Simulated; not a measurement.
# ScTe (P6_3/mmc): convergence with wavefunction cutoff

Aim: find how far wavefunction cutoff must go before the results for ScTe settle, at PBE. This setting moves, with any that are tied to it; all else stays.

All numbers are computed with an electronic-structure code; they aren't measurements. Logs are shortened: lines on timing, memory, paths and dates and some standing lists are left out, and cuts for length are marked.

## (1) The crystal as given

Symmetry: P6_3/mmc, No. 194, hexagonal system. Conventional cell: a = 4.122 Å, b = 4.122 Å, c = 6.735 Å, α = 90.00°, β = 90.00°, γ = 120.00°. Te (site symmetry -6m2) has 6 Sc at 2.92 Å as nearest neighbours. Sc (site symmetry -3m) is surrounded by 6 Te at 2.92 Å.

## (2) With wavefunction cutoff 200 eV

Contents of input.yaml:

```yaml
crystal:
  lattice:
    - [4.122, 0.0, 0.0]
    - [-2.061, 3.5697567144, 0.0]
    - [0.0, 0.0, 6.735]
  atoms:
    - { symbol: Te, position: [0.6666666667, 0.3333333333, 0.75] }
    - { symbol: Te, position: [0.3333333333, 0.6666666667, 0.25] }
    - { symbol: Sc, position: [0.0, 0.0, 0.5] }
    - { symbol: Sc, position: [0.0, 0.0, 0.0] }
hamiltonian:
  xc: pbe
  pseudopotentials: { kind: paw_fr }
magnetization:
  noncollinear: true
  spin_orbit: true
kpoints:
  mp_grid: { grid: [6, 6, 4] }
scf:
  occupations: { method: fermi_dirac, width: 0.05 }
output:
  forces: true
  stress: true
  eigenvalues: true
basis:
  ecutwfc: "200 eV"
```

Potentials or basis: built-in PAW.

On the command line:

```
$ dft run input.yaml --threads 2 --pin off --max-ram 5632MiB --backend cpu --events-out ev --progress --plain --runs-dir out
```

What it wrote:

```text
Warning: basis.ecutwfc = 200 eV is below the records' recommended 420 eV, and the density's cutoff is lower with it unless basis.ecutrho_ratio is high enough to keep the records' density cutoff: compare with a run at a higher cutoff
Warning: RAYON_NUM_THREADS=2 ignored (pool sized by the plan → 2); use --threads N
Engine: dft, x86_64-unknown-linux-gnu
Pseudopotentials: kind: paw_fr
Pseudopotential: Te, paw_fr, valence charge 16, recommended cutoff 420 eV (normal), Te.paw#standard-fr
Pseudopotential: Sc, paw_fr, valence charge 11, recommended cutoff 420 eV (normal), Sc.paw#standard-fr
Functional definition: PBE
  parameter kappa = 0.804
  parameter beta = 0.06672455060314922
  exchange = pbe_x(kappa = kappa, mu = beta*pi^2/3)
  correlation = pbe_c(beta = beta)
non-collinear run that drives no moment, with spin-orbit: no starting moment large enough to seed its density (crystal.atoms[].spin), no starting occupations that ask for one, no magnetisation constraint and no magnetic field, so the semilocal B_xc is pinned to zero
Crystal: 4 atoms, lattice volume = 99.102 Å³
Basis set: ecut = 200 eV, 627 PW (Γ), exchange–correlation on 40×40×64 points (8 copies of the dense FFT grid, shifted against one another)
Bands: 66, of which v1, the nominal top of the filled ones, is band 54 counted from 1 (53 counted from 0)
Symmetry: 24 space group operations + 24 with time reversal
Magnetic group: BNS 194.264 (UNI 1494), of the structure as read, at distance tolerance 4.6e-5 Å
k-points: 21 of 144
Projection manifold: j_resolved (fully-relativistic pseudo-atomic orbitals)
Non-local potential: Te, projectors of the file, l = 0: 2, l = 1: 4, l = 2: 4, l = 3: 4
Non-local potential: Sc, projectors of the file, l = 0: 3, l = 1: 4, l = 2: 6, l = 3: 2
PAW form: soft (Blöchl's): semilocal exchange-correlation on the pseudo side does not see the compensation charge
PAW one-centre angular grid: Te, 590 points (default); XC on 64 Gauss nodes
PAW one-centre angular grid: Sc, 590 points (default); XC on 183 of its mesh's 2593 points in the sphere
Initial density: superposition of atomic densities (chi_scale 0.1, normalization cell, long waves kept (reshape's long-wave potential 0.00 eV rms))
Initial wavefunctions: pseudopotential atomic-orbital guess
Functional: x = pbe(κ = 0.804, μ = 0.2195149727645171), c = pbe(β = 0.06672455060314922)
SCF iter   1: F=—  HF=-18224.634246 eV  |F-HF|=—  |Δ(HF+E_count)|=         —  Δρ=6.58e-2  dr2=5.53e0  dr2_m=0.00e0 (ungated)  ethr=3.10e-3  |M|=0.00e0 ∫|m|=0.00e0 μB  |m|>n=0.0e0 m-floor=0.0e0 τ_xc=0.0e0  β_m=0.30  ⟨swp⟩=6.0  Hψ=3217  notcnv=0
preconditioner: auto → Kerker (q_TF=auto, 2.466 Å⁻¹)  [metal: Δε(μ)=0.055 eV  Ē_g=5.960 eV  σ=0.050 eV  W_gap=0.27  n_scr=22 (ndim 8)  ℏωp=15.8 eV  f_vac=0.000  D(μ)=3.09/eV (n_scr^D=22)]
spin=Noncollinear: Kerker preconditioning applied to the charge; magnetization (m_x, m_y, m_z) channels mix plain (no charge-response kernel on spin).
SCF iter   2: F=—  HF=-18222.934241 eV  |F-HF|=—  |Δ(HF+E_count)|=    1.70e0  Δρ=4.45e-2  dr2=2.32e0  dr2_m=0.00e0 (ungated)  ethr=3.10e-3  |M|=0.00e0 ∫|m|=0.00e0 μB  |m|>n=0.0e0 m-floor=0.0e0 τ_xc=0.0e0  β_m=0.54  ⟨swp⟩=2.0  Hψ=1436  notcnv=0  defer=2
SCF iter   3: F=—  HF=-18221.869763 eV  |F-HF|=—  |Δ(HF+E_count)|=    1.06e0  Δρ=9.55e-3  dr2=1.08e-1  dr2_m=0.00e0 (ungated)  ethr=3.10e-3  |M|=0.00e0 ∫|m|=0.00e0 μB  |m|>n=0.0e0 m-floor=0.0e0 τ_xc=0.0e0  β_m=0.77  ⟨swp⟩=2.2  Hψ=1387  notcnv=0  defer=2
SCF iter   4: F=—  HF=-18221.835757 eV  |F-HF|=—  |Δ(HF+E_count)|=   3.40e-2  Δρ=2.75e-3  dr2=1.22e-2  dr2_m=0.00e0 (ungated)  ethr=2.00e-4  |M|=0.00e0 ∫|m|=0.00e0 μB  |m|>n=0.0e0 m-floor=0.0e0 τ_xc=0.0e0  β_m=0.83  ⟨swp⟩=2.2  Hψ=962  notcnv=0  defer=10
SCF iter   5: F=—  HF=-18221.834419 eV  |F-HF|=—  |Δ(HF+E_count)|=   1.34e-3  Δρ=1.06e-3  dr2=1.64e-3  dr2_m=0.00e0 (ungated)  ethr=2.26e-5  |M|=0.00e0 ∫|m|=0.00e0 μB  |m|>n=0.0e0 m-floor=0.0e0 τ_xc=0.0e0  β_m=0.92  ⟨swp⟩=2.1  Hψ=826  notcnv=0  defer=10
SCF iter   6: F=—  HF=-18221.834701 eV  |F-HF|=—  |Δ(HF+E_count)|=   2.81e-4  Δρ=2.98e-4  dr2=1.62e-4  dr2_m=0.00e0 (ungated)  ethr=3.04e-6  |M|=0.00e0 ∫|m|=0.00e0 μB  |m|>n=0.0e0 m-floor=0.0e0 τ_xc=0.0e0  β_m=0.96  ⟨swp⟩=2.0  Hψ=878  notcnv=0  defer=10
SCF iter   7: F=—  HF=-18221.834708 eV  |F-HF|=—  |Δ(HF+E_count)|=   7.39e-6  Δρ=6.32e-5  dr2=4.87e-6  dr2_m=0.00e0 (ungated)  ethr=3.00e-7  |M|=0.00e0 ∫|m|=0.00e0 μB  |m|>n=0.0e0 m-floor=0.0e0 τ_xc=0.0e0  β_m=0.98  ⟨swp⟩=2.0  Hψ=843  notcnv=0  defer=10
SCF iter   8: F=—  HF=-18221.834714 eV  |F-HF|=—  |Δ(HF+E_count)|=   6.11e-6  Δρ=1.81e-5  dr2=5.98e-7  dr2_m=0.00e0 (ungated)  ethr=9.01e-9  |M|=0.00e0 ∫|m|=0.00e0 μB  |m|>n=0.0e0 m-floor=0.0e0 τ_xc=0.0e0  β_m=0.99  ⟨swp⟩=2.1  Hψ=908  notcnv=0  defer=10
SCF iter   9: F=-18221.834714 eV  HF=-18221.834714 eV  |F-HF|=2.86e-9  |Δ(HF+E_count)|=   1.40e-7  Δρ=4.34e-6  dr2=3.18e-8  dr2_m=0.00e0 (ungated)  ethr=1.85e-10  |M|=0.00e0 ∫|m|=0.00e0 μB  |m|>n=0.0e0 m-floor=0.0e0 τ_xc=0.0e0  ⟨swp⟩=6.5  Hψ=2217  notcnv=0
SCF 1 converged in 9 iterations: F = -18221.834714 eV  dr2 = 3.18e-8
SCF converged after 9 iterations
Magnetization: |M| = 0.0000 μB,  M = (+0.0000, +0.0000, +0.0000) μB
Absolute magnetization: 0.0000 μB (∫|m|)
  site 0: m = (+0.0000, +0.0000, +0.0000) μB, |m| = 0.0000 μB  (R = 1.20 Å)
  site 1: m = (+0.0000, +0.0000, +0.0000) μB, |m| = 0.0000 μB  (R = 1.20 Å)
  site 2: m = (+0.0000, +0.0000, +0.0000) μB, |m| = 0.0000 μB  (R = 1.20 Å)
  site 3: m = (+0.0000, +0.0000, +0.0000) μB, |m| = 0.0000 μB  (R = 1.20 Å)
Free energy (F): -18221.834714 eV
Harris-Foulkes:  -18221.834714 eV  (|F-HF|=2.86e-9)
Internal energy: -18221.813247 eV  (E = F + TS)
E sigma→0 (E₀):  -18221.823981 eV
Entropy (-TS):   -0.021467 eV (-5.367 meV/atom)
Fermi energy:    12.151492 eV
--- Per-component energies (eV) ---
  E_band       = -785.536958
  E_kinetic    = 948.557989
  E_local      = -3817.728035  (includes V_loc(G=0)·N_el)
  E_nonlocal   = -470.843414
  E_hartree    = 2026.081220
  E_xc         = -472.876532
  E_vxc        = -486.553248  (∫ρ·V_xc dr)
  E_paw        = -11236.164968  (= ΣΔE_a)
  E_vpaw       = -1011.097664  (= ΣTr[D̂ρ^β])
  E_aug_tail   = -0.036780  (compensation charges beyond the density's cutoff)
  E_ewald      = -5198.802728
  E_smearing   = -0.021467  (= −TS)
  E_closure    = -0.000000  (closes the sum)
  Σ components = -18221.834714   (vs F -18221.834714, Δ=0.00e0)
--- Forces (eV/Å), atoms counted from 1 ---
  atom   1  Te     0.00000000     0.00000000     0.00000000
  atom   2  Te     0.00000000    -0.00000000     0.00000000
  atom   3  Sc    -0.00000000     0.00000000     0.00000000
  atom   4  Sc     0.00000000    -0.00000000    -0.00000000
  max |Σ_I F_I| component: 1.16e-18 eV/Å
--- Stress (GPa, compression-positive) ---
        1.341826       0.000000       0.000000
        0.000000       1.341826       0.000000
        0.000000       0.000000       2.124750
  P = ⅓ Tr σ = 1.6028 GPa (16.028 kbar)
--- Band table (eV; the first three rows and the last of 21) ---
  k-point 0: bands = ["-39.0131", "-39.0131", "-39.0040", "-39.0040", "-27.9899", "-27.9899", "-27.8968", "-27.8968", "-27.8126", "-27.8126", "-27.7877", "-27.7877", "-26.5020", "-26.5020", "-26.4271", "-26.4271", "-26.3834", "-26.3834", "-26.3355", "-26.3355", "-26.3024", "-26.3024", "-26.2311", "-26.2311", "-17.6891", "-17.6891", "-17.4601", "-17.4601", "-17.1953", "-17.1953", "-17.1555", "-17.1555", "-17.0176", "-17.0176", "-16.7910", "-16.7910", "-1.3752", "-1.3752", "-0.1434", "-0.1434", "5.6829", "5.6829", "8.4006", "8.4006", "8.8267", "8.8267", "9.8335", "9.8335", "10.8817", "10.8817", "10.8913", "10.8913", "11.2291", "11.2291", "12.1429", "12.1429", "12.1553", "12.1553", "12.2757", "12.2757", "12.2872", "12.2872", "14.0474", "14.0474", "14.0616", "14.0616"]
  k-point 1: bands = ["-39.0127", "-39.0127", "-39.0060", "-39.0060", "-27.9963", "-27.9963", "-27.9769", "-27.9769", "-27.9296", "-27.9296", "-27.9199", "-27.9199", "-26.5251", "-26.5251", "-26.4938", "-26.4938", "-26.4419", "-26.4419", "-26.4151", "-26.4151", "-26.4082", "-26.4082", "-26.3931", "-26.3931", "-17.6869", "-17.6869", "-17.5291", "-17.5291", "-17.2000", "-17.2000", "-17.1417", "-17.1417", "-17.0727", "-17.0727", "-16.9089", "-16.9089", "-1.2296", "-1.2296", "-0.3821", "-0.3821", "6.2108", "6.2108", "8.5463", "8.5463", "8.9689", "8.9689", "9.0502", "9.0502", "9.9195", "9.9195", "10.2931", "10.2931", "11.7753", "11.7753", "12.2757", "12.2757", "12.2869", "12.2869", "12.7428", "12.7428", "12.8082", "12.8082", "13.6001", "13.6001", "13.8236", "13.8236"]
  k-point 2: bands = ["-39.0101", "-39.0101", "-39.0101", "-39.0101", "-28.0450", "-28.0450", "-28.0450", "-28.0450", "-28.0151", "-28.0151", "-28.0151", "-28.0151", "-26.5603", "-26.5603", "-26.5603", "-26.5603", "-26.5162", "-26.5162", "-26.5162", "-26.5162", "-26.4886", "-26.4886", "-26.4886", "-26.4886", "-17.6437", "-17.6437", "-17.6437", "-17.6437", "-17.1701", "-17.1701", "-17.1701", "-17.1701", "-17.0696", "-17.0696", "-17.0696", "-17.0696", "-0.8477", "-0.8477", "-0.8477", "-0.8477", "7.5052", "7.5052", "7.5052", "7.5052", "9.0580", "9.0580", "9.0580", "9.0580", "9.4817", "9.4817", "9.4817", "9.4817", "12.5586", "12.5586", "12.5586", "12.5586", "12.6582", "12.6582", "12.6582", "12.6582", "12.6642", "12.6642", "12.6642", "12.6642", "14.4427", "14.4427"]
  k-point 20: bands = ["-39.0061", "-39.0061", "-39.0061", "-39.0061", "-27.8551", "-27.8551", "-27.8493", "-27.8493", "-27.8015", "-27.8015", "-27.7999", "-27.7999", "-26.3679", "-26.3679", "-26.3642", "-26.3642", "-26.3203", "-26.3203", "-26.3158", "-26.3158", "-26.2768", "-26.2768", "-26.2705", "-26.2705", "-17.5673", "-17.5673", "-17.5659", "-17.5659", "-17.1020", "-17.1020", "-17.0996", "-17.0996", "-16.9811", "-16.9811", "-16.9801", "-16.9801", "-0.0750", "-0.0750", "-0.0704", "-0.0704", "6.6550", "6.6550", "6.8514", "6.8514", "7.1497", "7.1497", "7.4719", "7.4719", "8.5954", "8.5954", "8.7141", "8.7141", "12.4578", "12.4578", "12.4606", "12.4606", "13.1090", "13.1090", "13.1187", "13.1187", "13.8815", "13.8815", "13.9310", "13.9310", "13.9827", "13.9827"]
```

Run time: 9.7 s. Hardware: 2 threads of Intel Xeon at 2.50GHz (Skylake/Cascade Lake), shared host; peak memory 0.55 GiB.

Results:

| Quantity | Value |
| --- | --- |
| Free energy | -18221.8347 eV |
| Pressure | 1.6 GPa |
| Band gap on the k mesh | none (metal or under the smearing width) |

## (3) With wavefunction cutoff 250 eV

input.yaml: that of step 2 with these lines changed.

```diff
@@ -25,2 +25,2 @@
 basis:
-  ecutwfc: "200 eV"
+  ecutwfc: "250 eV"
```

Potentials or basis: built-in PAW.

On the command line:

```
$ dft run input.yaml --threads 2 --pin off --max-ram 5632MiB --backend cpu --events-out ev --progress --plain --runs-dir out
```

Wall time 12 s (2 threads of Intel Xeon at 2.50GHz (Skylake/Cascade Lake), shared host); peak memory 0.59 GiB.

Results:

| Property | Result |
| --- | --- |
| Free energy | -18239.4254 eV |
| Pressure | 3.4 GPa |
| Band gap on the k mesh | none (metal or under the smearing width) |

## (4) With wavefunction cutoff 300 eV

input.yaml: that of step 3 with these lines changed.

```diff
@@ -25,2 +25,2 @@
 basis:
-  ecutwfc: "250 eV"
+  ecutwfc: "300 eV"
```

On the command line:

```
$ dft run input.yaml --threads 2 --pin off --max-ram 5632MiB --backend cpu --events-out ev --progress --plain --runs-dir out
```

Run time: 15 s. Hardware: 2 threads of Intel Xeon at 2.50GHz (Skylake/Cascade Lake), shared host; peak memory 0.63 GiB.

What came out:

- Free energy: -18241.5571 eV
- Pressure: 2.9 GPa
- Band gap on the k mesh: none (metal or under the smearing width)

## (5) With wavefunction cutoff 350 eV

input.yaml: that of step 4 with these lines changed.

```diff
@@ -25,2 +25,2 @@
 basis:
-  ecutwfc: "300 eV"
+  ecutwfc: "350 eV"
```

On the command line:

```
$ dft run input.yaml --threads 2 --pin off --max-ram 5632MiB --backend cpu --events-out ev --progress --plain --runs-dir out
```

Wall time 17 s (2 threads of Intel Xeon at 2.50GHz (Skylake/Cascade Lake), shared host); peak memory 0.68 GiB.

Results:

```
Free energy            : -18241.7214 eV
Pressure               : 2.9 GPa
Band gap on the k mesh : none (metal or under the smearing width)
```

## (6) With wavefunction cutoff 400 eV

input.yaml: that of step 5 with these lines changed.

```diff
@@ -25,2 +25,2 @@
 basis:
-  ecutwfc: "350 eV"
+  ecutwfc: "400 eV"
```

Potentials or basis: built-in PAW.

On the command line:

```
$ dft run input.yaml --threads 2 --pin off --max-ram 5632MiB --backend cpu --events-out ev --progress --plain --runs-dir out
```

It took 21 s on 2 threads of Intel Xeon at 2.50GHz (Skylake/Cascade Lake), shared host; peak memory 0.72 GiB.

The run converged. Its results:

- Free energy: -18241.7270 eV
- Pressure: 2.9 GPa
- Band gap on the k mesh: none (metal or under the smearing width)

## (7) With wavefunction cutoff 450 eV

input.yaml: that of step 6 with these lines changed.

```diff
@@ -25,2 +25,2 @@
 basis:
-  ecutwfc: "400 eV"
+  ecutwfc: "450 eV"
```

On the command line:

```
$ dft run input.yaml --threads 2 --pin off --max-ram 5632MiB --backend cpu --events-out ev --progress --plain --runs-dir out
```

Wall time 23 s (2 threads of Intel Xeon at 2.50GHz (Skylake/Cascade Lake), shared host); peak memory 0.79 GiB.

Results (log left out):

```
Free energy            : -18241.7297 eV
Pressure               : 2.9 GPa
Band gap on the k mesh : none (metal or under the smearing width)
```

## (8) With wavefunction cutoff 500 eV

input.yaml: that of step 7 with these lines changed.

```diff
@@ -25,2 +25,2 @@
 basis:
-  ecutwfc: "450 eV"
+  ecutwfc: "500 eV"
```

On the command line:

```
$ dft run input.yaml --threads 2 --pin off --max-ram 5632MiB --backend cpu --events-out ev --progress --plain --runs-dir out
```

Run time: 27 s. Hardware: 2 threads of Intel Xeon at 2.50GHz (Skylake/Cascade Lake), shared host; peak memory 0.83 GiB.

It converged, with:

```yaml
Free_energy: -18241.7310 eV
Pressure: 2.9 GPa
Band_gap_on_the_k_mesh: none (metal or under the smearing width)
```

## (9) With wavefunction cutoff 600 eV

input.yaml: that of step 8 with these lines changed.

```diff
@@ -25,2 +25,2 @@
 basis:
-  ecutwfc: "500 eV"
+  ecutwfc: "600 eV"
```

Potentials or basis: built-in PAW.

On the command line:

```
$ dft run input.yaml --threads 2 --pin off --max-ram 5632MiB --backend cpu --events-out ev --progress --plain --runs-dir out
```

Wall time 33 s (2 threads of Intel Xeon at 2.50GHz (Skylake/Cascade Lake), shared host); peak memory 0.98 GiB.

The run converged. Its results:

```yaml
Free_energy: -18241.7314 eV
Pressure: 2.9 GPa
Band_gap_on_the_k_mesh: none (metal or under the smearing width)
```

## (10) With wavefunction cutoff 800 eV

input.yaml: that of step 9 with these lines changed.

```diff
@@ -25,2 +25,2 @@
 basis:
-  ecutwfc: "600 eV"
+  ecutwfc: "800 eV"
```

On the command line:

```
$ dft run input.yaml --threads 2 --pin off --max-ram 5632MiB --backend cpu --events-out ev --progress --plain --runs-dir out
```

Run time: 48 s. Hardware: 2 threads of Intel Xeon at 2.50GHz (Skylake/Cascade Lake), shared host; peak memory 1.2 GiB.

The run converged. Its results:

```yaml
Free_energy: -18241.7318 eV
Pressure: 2.9 GPa
Band_gap_on_the_k_mesh: none (metal or under the smearing width)
```

## (11) The series at a glance

| wavefunction cutoff | energy less the tightest run, at zero smearing (meV/atom) | pressure (GPa) | SCF cycles | CPU time (s) | peak memory (GiB) |
| --- | --- | --- | --- | --- | --- |
| 200 eV | 4974.36 | 1.60 | 9 | 18 | 0.55 |
| 250 eV | 576.68 | 3.38 | 9 | 24 | 0.59 |
| 300 eV | 43.68 | 2.86 | 9 | 29 | 0.63 |
| 350 eV | 2.60 | 2.92 | 9 | 33 | 0.68 |
| 400 eV | 1.21 | 2.92 | 9 | 39 | 0.72 |
| 450 eV | 0.52 | 2.92 | 9 | 45 | 0.79 |
| 500 eV | 0.21 | 2.92 | 9 | 52 | 0.83 |
| 600 eV | 0.10 | 2.92 | 9 | 64 | 0.98 |
| 800 eV | 0.00 | 2.92 | 9 | 93 | 1.2 |

Against the tightest run, the energy stays within 1 meV/atom from 450 eV on; the pressure stays within 0.1 GPa from 300 eV on. The tightest run that finished is the yardstick and may itself not be fully converged.
